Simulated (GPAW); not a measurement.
Runs of GPAW 26.7.0 on H. Symmetry: P4/mmm, No. 123, tetragonal system. The conventional cell has a = 2.650 Å, b = 2.650 Å, c = 0.980 Å, α = 90.00°, β = 90.00°, γ = 90.00°. H (site symmetry 4/mmm) is surrounded by 2 H at 0.98 Å. 

```tsv
task	level	potentials or basis	cell	optimizer	fmax	max steps	convergence	target pressure	gap on the mesh (eV)	pressure (GPa)	relaxed volume (Å³/atom)
relaxation of cell and atoms	PBEsol+D3(BJ)	PAW data sets generated in the run's folder for this functional, pw	relaxed	BFGS	0.02 eV/Å	60	density=1e-05 forces=0.0001	-	none	0.3	6.96
relaxation of cell and atoms	PBE	GPAW PAW data sets (gpaw-data 1.2.1), pw	relaxed	BFGS	0.02 eV/Å	60	density=1e-05 forces=0.0001	-	none	-0.1	10.12
relaxation of cell and atoms	PBE	GPAW PAW data sets (gpaw-data 1.2.1), pw	relaxed to 5 GPa	BFGS	0.02 eV/Å	60	density=1e-05 forces=0.0001	5 GPa	none	5.1	-
relaxation of cell and atoms	PBE	GPAW PAW data sets (gpaw-data 1.2.1), pw	relaxed to 2 GPa	BFGS	0.02 eV/Å	60	density=1e-05 forces=0.0001	2 GPa	none	2.2	-
relaxation of cell and atoms	PBEsol	PAW data sets generated in the run's folder for this functional, pw	relaxed	BFGS	0.02 eV/Å	60	density=1e-05 forces=0.0001	-	none	0.0	(a)
relaxation of cell and atoms	PBE	GPAW PAW data sets (gpaw-data 1.2.1), pw	relaxed to 20 GPa	BFGS	0.02 eV/Å	60	density=1e-05 forces=0.0001	20 GPa	none	20.1	-
single point	PBE	GPAW PAW data sets (gpaw-data 1.2.1), pw	as given	-	-	-	-	-	none	1.6	-
relaxation of cell and atoms	PBE	GPAW PAW data sets (gpaw-data 1.2.1), pw	relaxed to 10 GPa	BFGS	0.02 eV/Å	60	density=1e-05 forces=0.0001	10 GPa	none	10.0	-
```

Alike in all rows: no spin polarisation; k mesh 10 × 10 × 26; cutoff (eV) 600; smearing fermi-dirac 0.05 eV.

**Question.** Fill in the values left out.

**Answer.** (a) 9.17.

Caveats: the real-space grid changes only in steps as the cell moves (some runs); the volume moved by over 15 % at a fixed basis, so the end points are rough (some runs); pairwise dispersion overbinds metals, which lowers pressure and volume (some runs); the density grid can change from cell to cell, which puts small steps into energies and stress (some runs).

A gap of «none» marks a metal or a gap under the smearing width.

Wall times: PBE single point, 10 s; PBEsol+D3(BJ) cell relaxation, 26 s; PBE cell relaxation (5 runs), 26 to 79 s each; PBEsol cell relaxation, 81 s. They ran on one thread of Arm Neoverse V1. The times give a sense of scale, and aren't a controlled comparison. The hosts were shared with other jobs, which can slow a run.
